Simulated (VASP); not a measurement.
AgI under changes of volume

One of the cells (34.580 Å³/atom); the others are scaled copies at fixed shape and fractional positions:

```xyz
2
Lattice="0.0000 3.2579 3.2579 3.2579 0.0000 3.2579 3.2579 3.2579 0.0000" Properties=species:S:1:pos:R:3 pbc="T T T"
I     4.8869    4.8869    4.8869
Ag    0.0000    0.0000    0.0000
```

Measurements of this composition are mostly on another form, of space group No. 229.

- Program: VASP 6.6.1
- Functional: PBE
- Potentials or basis: VASP PAW PBE potentials, release 64 (I, Ag)
- Cutoff: 520 eV
- k mesh: 7 × 7 × 7
- Occupations: fermi-dirac, width 0.05 eV
- Spin: no spin polarisation

| volume (Å³/atom) | energy over the lowest point (meV/atom) | pressure (GPa) |
| --- | --- | --- |
| 31.868 | 58.92 | 4.8 |
| 32.546 | 40.46 | 3.8 |
| 33.224 | 26.02 | 3.0 |
| 34.580 | ? | ? |
| 35.258 | 2.44 | 0.8 |
| 35.936 | 0.00 | 0.3 |

**Question.** What does the run at 34.580 Å³/atom give?

**Answer.** Energy over the lowest point 7.39 meV/atom; pressure 1.5 GPa.

Worked out: A Birch-Murnaghan fit of order 3 (a polynomial in V^(-2/3)) to the other rows has its minimum at 36.35 Å³/atom, just outside them, with B0 = V·E''(V) = 26 GPa and B' = 5.3. It gives 7.38 meV/atom at 34.580 Å³/atom, against the run's 7.39, and -dE/dV = 1.5 GPa, against 1.5.

Energies are extrapolated to zero smearing.

Timing: 6 timed runs behind this (PBE equation of state; inputs of 2 atoms) took 21 to 23 s of wall time each (median 22 s), on one MPI rank of Intel Xeon Platinum 8488C (Sapphire Rapids). Launch command: `mpirun -np 1 vasp_std > vasp.out`. The hosts were shared, so the times are rough.
